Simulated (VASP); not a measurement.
# Al2O3 (R3m) in VASP: further runs

One crystal, Al2O3, is run at these levels: PBE; tasks: relaxation of cell and atoms.

Everything below comes from runs of VASP 6.6.1. Logs are shortened: lines on timing, memory, paths and dates and some standing lists are left out, and cuts for length are marked.

## 1. Starting point

Symmetry: R3m, No. 160, trigonal system. The conventional cell has a = 3.002 Å, b = 3.002 Å, c = 17.300 Å, α = 90.00°, β = 90.00°, γ = 120.00°. Around Al (site symmetry 3m) lie 5 O at 1.73 to 1.96 Å. Around Al (site symmetry 3m) lie 6 O at 1.96 to 1.98 Å. O (site symmetry 3m) is surrounded by 4 Al at 1.96 Å. O (site symmetry 3m) has 4 Al at 1.92 to 1.98 Å as nearest neighbours. O (site symmetry 3m) has 3 Al at 1.73 Å as nearest neighbours.

Measurements of this composition are mostly on another form, of space group No. 167.

## 2. Relaxation of cell and atoms, PBE, target pressure 10 GPa, at which the enthalpy is minimised

The input, INCAR:

```
SYSTEM = Al2O3
PREC = Accurate
ENCUT = 600
EDIFF = 1E-6
ISMEAR = -1
SIGMA = 0.05
LREAL = .FALSE.
LASPH = .TRUE.
NELM = 60
ALGO = Fast
ISIF = 3
LWAVE = .FALSE.
LCHARG = .FALSE.
GGA = PE
IBRION = 2
NSW = 60
EDIFFG = -0.005
PSTRESS = 100
```

The input, KPOINTS:

```
Automatic mesh
0
G
  7 7 7
  0 0 0
```

The input, POSCAR:

```
Al2O3
1.0
    1.5008432480      0.8665122532      5.7667137800
   -1.5008432480      0.8665122532      5.7667137800
    0.0000000000     -1.7330245065      5.7667137800
Al O
2 3
Direct
    0.3067396100      0.3067396100      0.3067396100
    0.8070612800      0.8070612800      0.8070612800
    0.1934948100      0.1934948100      0.1934948100
    0.4178758700      0.4178758700      0.4178758700
    0.9718274100      0.9718274100      0.9718274100
```

Potentials or basis: VASP PAW PBE potentials, release 64 (Al, O).

Launch:

```bash
$ cat potpaw_PBE.64/Al/POTCAR potpaw_PBE.64/O/POTCAR > POTCAR
$ mpirun -np 1 vasp_std > vasp.out
```

OUTCAR:

```text
SYSTEM = Al2O3
   PREC = Accurate
   ENCUT = 600
   EDIFF = 1E-6
   ISMEAR = -1
   LREAL = .FALSE.
   LASPH = .TRUE.
   NELM = 60
   ISIF = 3
   GGA = PE
   IBRION = 2
   NSW = 60
   EDIFFG = -0.005
   PSTRESS = 100

 ion  position               nearest neighbor table
   1  0.307  0.307  0.307-   5 1.73   5 1.73   5 1.73   4 1.92   3 1.96   2 3.36   2 3.36   2 3.36

   2  0.807  0.807  0.807-   3 1.96   3 1.96   3 1.96   4 1.98   4 1.98   4 1.98   1 3.36   1 3.36
                             1 3.36
   3  0.193  0.193  0.193-   1 1.96   2 1.96   2 1.96   2 1.96
   4  0.418  0.418  0.418-   1 1.92   2 1.98   2 1.98   2 1.98
   5  0.972  0.972  0.972-   1 1.73   1 1.73   1 1.73

  LATTYP: Found a trigonal (rhomboedric) cell.
 ALAT       =     6.0214916558
 COS(alpha) =     0.8757511181

  Lattice vectors:

 A1 = (   1.5008432480,   0.8665122532,   5.7667137800)
 A2 = (  -1.5008432480,   0.8665122532,   5.7667137800)
 A3 = (   0.0000000000,  -1.7330245065,   5.7667137800)

Analysis of symmetry for initial positions (statically):
=====================================================================
 Subroutine PRICEL returns:
 Original cell was already a primitive cell.

 Routine SETGRP: Setting up the symmetry group for a
 trigonal (rhombohedral) supercell.

 Subroutine GETGRP returns: Found  6 space group operations
 (whereof  6 operations were pure point group operations)
 out of a pool of 12 trial point group operations.

The static configuration has the point symmetry C_3v.

Analysis of symmetry for dynamics (positions and initial velocities):
=====================================================================
 Subroutine PRICEL returns:
 Original cell was already a primitive cell.

 Routine SETGRP: Setting up the symmetry group for a
 trigonal (rhombohedral) supercell.

 Subroutine GETGRP returns: Found  6 space group operations
 (whereof  6 operations were pure point group operations)
 out of a pool of 12 trial point group operations.

The dynamic configuration has the point symmetry C_3v.

 Subroutine INISYM returns: Found  6 space group operations
 (whereof  6 operations are pure point group operations),
 and found     1 'primitive' translations

----------------------------------------------------------------------------------------

                                     Primitive cell

  volume of cell :      44.9976

  direct lattice vectors                    reciprocal lattice vectors
     1.500843248  0.866512253  5.766713780     0.333146050  0.192341962  0.057802996
    -1.500843248  0.866512253  5.766713780    -0.333146050  0.192341962  0.057802996
     0.000000000 -1.733024507  5.766713780     0.000000000 -0.384683923  0.057802996

  length of vectors
     6.021491656  6.021491656  6.021491656     0.389002452  0.389002452  0.389002452

  position of ions in fractional coordinates (direct lattice)
     0.306739610  0.306739610  0.306739610
     0.807061280  0.807061280  0.807061280
     0.193494810  0.193494810  0.193494810
     0.417875870  0.417875870  0.417875870
     0.971827410  0.971827410  0.971827410

  ion indices of the primitive-cell ions
   primitive index   ion index
                 1           1
                 2           2
                 3           3
                 4           4
                 5           5

----------------------------------------------------------------------------------------

 KPOINTS: Automatic mesh

Automatic generation of k-mesh.
 Grid dimensions read from file:
 generate k-points for:    7    7    7

 Generating k-lattice:

  Cartesian coordinates                     Fractional coordinates (reciprocal lattice)
     0.047592293  0.027477423  0.008257571     0.142857143  0.000000000  0.000000000
    -0.047592293  0.027477423  0.008257571     0.000000000  0.142857143  0.000000000
     0.000000000 -0.054954846  0.008257571    -0.000000000 -0.000000000  0.142857143

  Length of vectors
     0.055571779  0.055571779  0.055571779

  Shift w.r.t. Gamma in fractional coordinates (k-lattice)
     0.000000000  0.000000000  0.000000000

 Subroutine IBZKPT returns following result:
 ===========================================

 Found     44 irreducible k-points:

 Following reciprocal coordinates:
            Coordinates               Weight
  0.000000  0.000000  0.000000      1.000000
  0.142857 -0.000000 -0.000000      6.000000
  0.285714  0.000000  0.000000      6.000000
  0.428571 -0.000000  0.000000      6.000000
  0.142857  0.142857 -0.000000      6.000000
  0.285714  0.142857  0.000000     12.000000
[... 16 lines left out ...]
  0.285714  0.285714  0.142857      6.000000
  0.428571  0.285714  0.142857     12.000000
 [... further k-points ...]
   k-points           NKPTS =     44   k-points in BZ     NKDIM =     44   number of bands    NBANDS=     16
   number of dos      NEDOS =    301   number of ions     NIONS =      5
   total plane-waves  NPLWV = 110592
   dimension x,y,z NGX =    48 NGY =   48 NGZ =   48
   dimension x,y,z NGXF=    96 NGYF=   96 NGZF=   96
   ions per type =               2   3
   NGX,Y,Z   is equivalent  to a cutoff of  13.25, 13.25, 13.25 a.u.
   NGXF,Y,Z  is equivalent  to a cutoff of  26.50, 26.50, 26.50 a.u.
 SYSTEM =  Al2O3
   PREC   = accura    normal or accurate (medium, high low for compatibility)
   ISTART =      0    job   : 0-new  1-cont  2-samecut
   ICHARG =      2    charge: 1-file 2-atom 10-const
   ISPIN  =      1    spin polarized calculation?
   LNONCOLLINEAR =      F non collinear calculations
   LSORBIT =      F    spin-orbit coupling
   LASPH  =      T    aspherical Exc in radial PAW
   ENCUT  =  600.0 eV  44.10 Ry    6.64 a.u.  12.03 12.03 12.03*2*pi/ulx,y,z
   NELM   =     60;   NELMIN=  2; NELMDL= -5     # of ELM steps
   EDIFF  = 0.1E-05   stopping-criterion for ELM
   LREAL  =      F    real-space projection
   EDIFFG = -.5E-02   stopping-criterion for IOM
   NSW    =     60    number of steps for IOM
   IBRION =      2    ionic relax: 0-MD 1-quasi-New 2-CG
   NFREE  =      1    steps in history (QN), initial steepest desc. (CG)
   ISIF   =      3    stress and relaxation
   ISYM   =      2    0-nonsym 1-usesym 2-fastsym
   POTIM  = 0.5000    time-step for ionic-motion
   TEBEG  =    0.0;   TEEND  =   0.0 temperature during run
   PSTRESS=  100.0 pullay stress
   NELECT =      24.0000    total number of electrons
   NUPDOWN=      -1.0000    fix difference up-down
   EMIN   =  10.00;   EMAX   =-10.00  energy-range for DOS
   EFERMI =   0.00;   METHOD = LEGACY
   ISMEAR =    -1;   SIGMA  =   0.05  broadening in eV -4-tet -1-fermi 0-gaus
   EFERMI_NEDOS =   21; number of points for ismear=-14 and -15
   IALGO  =     68    algorithm
   IMIX   =      4    mixing-type and parameters
     AMIX     =   0.40;   BMIX     =  1.00
     AMIX_MAG =   1.60;   BMIX_MAG =  1.00
  volume/ion in A,a.u.               =       9.00        60.73
  Fermi-wavevector in a.u.,A,eV,Ry     =   1.327645  2.508886 23.982196  1.762642
  Thomas-Fermi vector in A             =   2.456942
   LORBIT       =      0    0 simple, 1 ext, 2 COOP (PROOUT), +10 PAW based schemes
   GGA     = PE    functional components
   LHFCALC =     F    Hartree Fock is set to
   AEXX    =    0.0000 exact exchange contribution
   IVDW    =     0    specifies the selected vdW correction
   LEPSILON=     F    determine dielectric tensor
   LRPA    =     F    only Hartree local field effects (RPA)
 conjugate gradient relaxation of ions
 non-spin polarized calculation
 RMM-DIIS sequential band-by-band and
  energy-cutoff  :      600.00
  volume of cell :       45.00
 maximum number of plane-waves:      1523
   NGX = 23   NGY = 23   NGZ = 23

--------------------------------------- Ionic step        1  -------------------------------------------

 number of electron      24.0000000 magnetization

 Free energy of the ion-electron system (eV)
  ---------------------------------------------------
  ext. energy  EPLUGINS =         0.00000000
  ---------------------------------------------------
  free energy    TOTEN  =       -36.92325451 eV

  energy without entropy =      -36.92325451  energy(sigma->0) =      -36.92325451

------------------------ aborting loop because EDIFF is reached ----------------------------------------

  FORCE on cell =-STRESS in cart. coord.  units (eV):
  Direction    XX          YY          ZZ          XY          YZ          ZX
  --------------------------------------------------------------------------------------
  -------------------------------------------------------------------------------------
  Total        2.1882781      2.1882781      1.8393319      0.0000000     -0.0000000      0.0000000
  in kB       77.9154188     77.9154188     65.4909064      0.0000000     -0.0000000      0.0000000
  external PRESSURE =     -26.2260853 kB  Pullay stress =     100.0000000 kB
[... 231 lines left out ...]
  enthalpy is  TOTEN    =       -34.1196851597 eV   P V=        2.7771747613

--------------------------------------- Ionic step        7  -------------------------------------------

 number of electron      24.0000001 magnetization

 Free energy of the ion-electron system (eV)
  ---------------------------------------------------
  ext. energy  EPLUGINS =         0.00000000
  ---------------------------------------------------
  free energy    TOTEN  =       -36.89618774 eV

  energy without entropy =      -36.89618774  energy(sigma->0) =      -36.89618774

 E-fermi :   7.4634     XC(G=0): -11.4100

 val. band max:        6.4694801359   @ k =   0.0000   0.0000   0.0000
 cond. band min:      10.8601836173   @ k =   0.0000   0.0000   0.0000
 fundamental gap:      4.3907034814
 Fermi energy:         7.4634348422

 k-point     1 :       0.0000    0.0000    0.0000
  band No.  band energies     occupation
      1     -13.4513      2.00000
      2     -11.6599      2.00000
      3     -10.5352      2.00000
      4       1.3786      2.00000
      5       1.9849      2.00000
      6       2.5811      2.00000
[... 8 lines left out ...]
     15      14.4234      0.00000
     16      19.0754      0.00000
[... 420 lines left out ...]
  band No.  band energies     occupation
      1     -12.7675      2.00000
      2     -11.6019      2.00000
      3     -10.1798      2.00000
      4       0.4656      2.00000
      5       1.2678      2.00000
      6       1.9654      2.00000
[... 8 lines left out ...]
     15      16.1761      0.00000
     16      17.9346      0.00000

 [... further k-points ...]

------------------------ aborting loop because EDIFF is reached ----------------------------------------

  FORCE on cell =-STRESS in cart. coord.  units (eV):
  Direction    XX          YY          ZZ          XY          YZ          ZX
  --------------------------------------------------------------------------------------
  -------------------------------------------------------------------------------------
  Total        2.7844550      2.7844550      2.7807455      0.0000000     -0.0000000      0.0000000
  in kB      100.2873404    100.2873404    100.1537371      0.0000000     -0.0000000      0.0000000
  external PRESSURE =       0.2428060 kB  Pullay stress =     100.0000000 kB
[... 20 lines left out ...]
  FREE ENERGIE OF THE ION-ELECTRON SYSTEM (eV)
  ---------------------------------------------------
  free  energy   TOTEN  =       -36.8961877429 eV

  energy  without entropy=      -36.8961877429  energy(sigma->0) =      -36.89618774

  enthalpy is  TOTEN    =       -34.1197106979 eV   P V=        2.7764770449

 reached required accuracy - stopping structural energy minimisation
```

Run time: 2.8 min. Hardware: 1 thread of Intel Xeon 6975P-C (Granite Rapids), shared host; peak memory 0.35 GiB.

What came out:

| Quantity | Value |
| --- | --- |
| Free energy | -36.8962 eV |
| Relaxed volume | 8.90 Å³/atom |
| Relaxed cell | a = 5.983 Å, b = 5.983 Å, c = 5.983 Å, α = 28.99°, β = 28.99°, γ = 28.99° |
| Space group after relaxing (to 0.05 Å) | R3m (No. 160) |
| Energy change on relaxing (the enthalpy is what falls) | +5.4 meV/atom |
| Ionic steps | 7 |
| Pressure after relaxing | 10.0 GPa |
| Largest force after relaxing | 0.004 eV/Å |
| Band gap on the k mesh | 4.39 eV, direct |

Forces on the atoms (eV/Å):
```
Al   0.000  0.000 -0.002
Al   0.000  0.000 -0.004
O    0.000  0.000  0.003
O    0.000  0.000  0.003
O    0.000  0.000  0.001
```

The path:
| step | energy change (eV) | largest force (eV/Å) | pressure (GPa) | volume (Å³) |
| --- | --- | --- | --- | --- |
| 1 | 0.0000 | 0.0762 | 7.38 | 45.00 |
| 2 | 0.0581 | 0.0345 | 12.65 | 44.04 |
| 3 | 0.0280 | 0.0393 | 10.16 | 44.47 |
| 4 | 0.0273 | 0.0398 | 10.10 | 44.48 |
| 5 | 0.0263 | 0.0266 | 9.95 | 44.50 |
| 6 | 0.0264 | 0.0221 | 9.96 | 44.50 |
| 7 | 0.0271 | 0.0044 | 10.02 | 44.48 |

Final structure:
```
CELL_PARAMETERS angstrom
1.49734 0.86449 5.72759
-1.49734 0.86449 5.72759
0.00000 -1.72898 5.72759
ATOMIC_POSITIONS crystal
Al 0.30665 0.30665 0.30665
Al 0.80705 0.80705 0.80705
O 0.19368 0.19368 0.19368
O 0.41780 0.41780 0.41780
O 0.97182 0.97182 0.97182
```

Caveat: the cell is relaxed towards a set pressure, so the enthalpy falls and the energy may rise; an odd mesh through Γ misses points on the zone boundary, where band edges often lie.

(Continued in part 2 of 2.)
